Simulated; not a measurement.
# LiPb: enthalpy against pressure

LiPb, Pm-3m, a = 3.545 Å. The structure is a COD entry; whether it is the stable form wasn't checked. The program: r2SCAN, PAW, 500 eV, Γ-centred 12×12×12 mesh on 2 atoms, Gaussian smearing 0.10 eV; no spin polarisation. Cell and atoms are relaxed at each pressure, and no other structure is tried, so the rows at high pressure may lie past a change of phase. y is the enthalpy over the state at zero pressure; there V0 = 22.271 Å³/atom. The pressures are the targets, met within 0.05 GPa.

| P (GPa) | y (eV/atom) |
| --- | --- |
| -1.0 | -0.1410 |
| 0.0 | 0.0000 |
| 1.0 | 0.1371 |
| 4.0 | 0.5297 |
| 12.0 | 1.4802 |
| 25.0 | 2.8317 |
| 50.0 | ? |
| 90.0 | 8.2843 |

Task: Fit y = c1 P + c2 P² + c3 P³ to the other rows, say what c1 and c2 mean, and predict the missing value.

Result: Least squares on the rows shown. y = 0.13524 P − 0.0010346 P² + 6.1629×10⁻⁶ P³. Since dH/dP = V, c1 is V0: 0.13524 eV/GPa × 160.2 = 21.665 Å³ against 22.271; c2 = −V0/(2B0) gives B0 = 65 GPa, where a Birch–Murnaghan fit to the volumes of the same runs (not shown) gives 35 GPa: a cubic over this range folds the higher terms into c2. Above P = −c2/(3 c3) = 56 GPa the cubic's slope, the volume, would rise with pressure, so the form fails there. At P = 50.0 the fit asked for gives 4.9459 eV/atom. The run gave 5.1212 eV/atom, so the fit is 0.1753 eV/atom too low, 2.1 % of the span of the series, against an rms of 0.0035 eV/atom on the fitted rows. With a term in P⁴ added, a fit to the same known rows predicts 5.2459 eV/atom, a smaller miss on the other side.

The mesh isn't the same in all rows (12×12×12, 14×14×14). Spin–orbit coupling is left out, which can shift energies with elements as heavy as these.

Time and hardware: 8 of the runs behind this (inputs of 2 atoms) took 34 to 82 s of wall time each (median 53 s), on one thread of Arm Neoverse V1. Of these: r2SCAN cell relaxation, 82 s. Launch command: `dft run input.yaml --threads 1 --pin off --max-ram 2560MiB --backend cpu --events-out ev --progress --plain --runs-dir out`. The hosts were shared, and the program was a development build.
